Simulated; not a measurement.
**BaHg: straining the crystal, biaxial strain in the a-b plane**

One table from this session's results is given with a row withheld; the runs are named, their logs left out.

Computed with an electronic-structure code (DFT r2SCAN, scalar-relativistic, plane waves, PAW, unless a step's input says otherwise).

2 further runs of the same task are left out: 2 set aside as unsound or not needed.

## Starting point

Symmetry: Pm-3m, No. 221, cubic system. The conventional cell has a = 4.165 Å, b = 4.165 Å, c = 4.165 Å, α = 90.00°, β = 90.00°, γ = 90.00°. Ba (site symmetry m-3m) is surrounded by 8 Hg at 3.61 Å. Around Hg (site symmetry m-3m) lie 8 Ba at 3.61 Å.

Structure file:

```cif
data_structure
_symmetry_space_group_name_H-M 'Pm-3m'
_symmetry_Int_Tables_number 221
_cell_length_a 4.1652
_cell_length_b 4.1652
_cell_length_c 4.1652
_cell_angle_alpha 90.000
_cell_angle_beta 90.000
_cell_angle_gamma 90.000
_cell_volume 72.26
loop_
_atom_site_label
_atom_site_type_symbol
_atom_site_symmetry_multiplicity
_atom_site_Wyckoff_symbol
_atom_site_fract_x
_atom_site_fract_y
_atom_site_fract_z
_atom_site_occupancy
Ba1 Ba 1 a 0.00000 0.00000 0.00000 1
Hg1 Hg 1 b 0.50000 0.50000 0.50000 1
```

It goes back to an entry of the Materials Project, which need not be the stable form.

This cell was relaxed beforehand with the same method: volume 36.13 Å³/atom, gap on the mesh none (metal).

The unstrained cell was computed beforehand with the same settings: E(σ→0) = -19793.4682 eV for 2 atoms, gap none (metal).

Set-up of the first run:

Contents of input.yaml:

```yaml
crystal:
  lattice:
    - [4.0818653977, 0.0, 0.0]
    - [0.0, 4.0818653977, 0.0]
    - [0.0, 0.0, 4.2151507984]
  atoms:
    - { symbol: Ba, position: [0.0, 0.0, 0.0] }
    - { symbol: Hg, position: [0.5, 0.5, 0.5] }
basis:
  ecutwfc: 500
kpoints:
  mp_grid: { grid: [10, 10, 10] }
hamiltonian:
  xc: r2scan
scf:
  occupations: { method: gaussian, width: 0.1 }
output:
  forces: true
  stress: true
  eigenvalues: true
relax:
  adjacent_minimum: "off"
  f_tol: 0.008
  max_steps: 40
  cell: { stress_tol: 0.05, fix: [a, b, gamma] }
```

Steps of the session up to this table: Strain -2.0 %; At +2.0 %; Strain -4.0 %; At +4.0 %; The cell strained by -6.0 %; At +6.0 %.

One table of the session follows, with a row left open; its other results are not shown here.

Lengths are those of the vectors of the cell that was run; stresses in GPa:

| strain (%) | ΔE (meV/atom) | a (Å) | b (Å) | c (Å) |
| --- | --- | --- | --- | --- |
| -6.0 | 41.2 | 3.915 | 3.915 | 4.396 |
| -4.0 | ? | ? | ? | ? |
| -2.0 | 4.7 | 4.082 | 4.082 | 4.230 |
| +0.0 | 0.0 | 4.165 | 4.165 | 4.165 |
| +2.0 | 4.6 | 4.248 | 4.248 | 4.115 |
| +4.0 | 18.1 | 4.332 | 4.332 | 4.065 |
| +6.0 | 39.4 | 4.415 | 4.415 | 4.015 |

Q: Estimate the row for strain (%) = -4.0 from the others.

Worked estimate for «ΔE (meV/atom)». A straight line through the neighbours (-6.0, 41.2) and (-2.0, 4.7) gives 41.2 + (4.7 − 41.2) × (-4.0 + 6.0) / (-2.0 + 6.0) = 23.0; a parabola fitted to 3 rows on both sides gives 18.4.

**Answer.** ΔE (meV/atom): 18.6; a (Å): 3.999; b (Å): 3.999; c (Å): 4.307. In «ΔE (meV/atom)» the line misses by +4.4 and the parabola by -0.2.

ΔE is over the unstrained cell. Stress in GPa, positive in compression, on the Cartesian axes of the input. 

Wall time of the runs with 2 atoms in the input: r2SCAN single point, 12 s; r2SCAN cell relaxation (7 runs), 43 s to 2.9 min each. They ran on one thread (processor not recorded). This isn't a like-for-like benchmark. The program was a development build.
